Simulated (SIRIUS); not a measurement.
# Ti2Sn under changes of volume

One of the cells (17.812 Å³/atom); the others are scaled copies at fixed shape and fractional positions:

```
Sn Ti
1.0
     4.65300    0.00000    0.00000
    -2.32650    4.02962    0.00000
     0.00000    0.00000    5.70000
Sn Ti
2 4
Direct
  0.66667 0.33333 0.75000
  0.33333 0.66667 0.25000
  0.00000 0.00000 0.50000
  0.00000 0.00000 0.00000
  0.66667 0.33333 0.25000
  0.33333 0.66667 0.75000
```

```yaml
Program: SIRIUS 7.12.0
Functional: PBEsol
Potentials_or_basis: all-electron FP-LAPW
Cutoff: 187 eV
Basis: apw+lo standard
k_mesh: 7 × 7 × 5
Occupations: fermi-dirac, width 0.05 eV
Spin: no spin polarisation
```

| volume (Å³/atom) | energy over the lowest point (meV/atom) | gap on the mesh (eV) |
| --- | --- | --- |
| 16.744 | 23.49 | 0.13 |
| 17.100 | 9.09 | 0.13 |
| 17.456 | ? | ? |
| 17.812 | 0.00 | 0.12 |
| 18.169 | 3.97 | 0.12 |
| 18.525 | 12.76 | 0.11 |
| 18.881 | 26.03 | 0.11 |

What does the run at 17.456 Å³/atom give?

Energy over the lowest point 1.56 meV/atom; gap on the mesh 0.13 eV.

Worked out: A Birch-Murnaghan fit of order 3 (a polynomial in V^(-2/3)) to the other rows has its minimum at 17.73 Å³/atom with B0 = V·E''(V) = 125 GPa and B' = 4.4 at fixed shape and positions, which overstates the stiffness. It gives 1.51 meV/atom at 17.456 Å³/atom, against the run's 1.56. A straight line through the other rows of the gap, of slope -0.186 eV per unit of ln V, gives 0.12 eV, against the run's 0.13.

Energies are extrapolated to zero smearing.

Caveats: spin-orbit coupling is left out, which moves the levels of the heavy elements; an odd mesh through Γ misses points on the zone boundary, where band edges often lie.

Time and hardware: 7 timed runs behind this (PBEsol equation of state; inputs of 6 atoms) took 5 to 6.9 min of wall time each (median 6 min), on 2 threads of Arm Neoverse V1. The hosts were shared with other jobs.
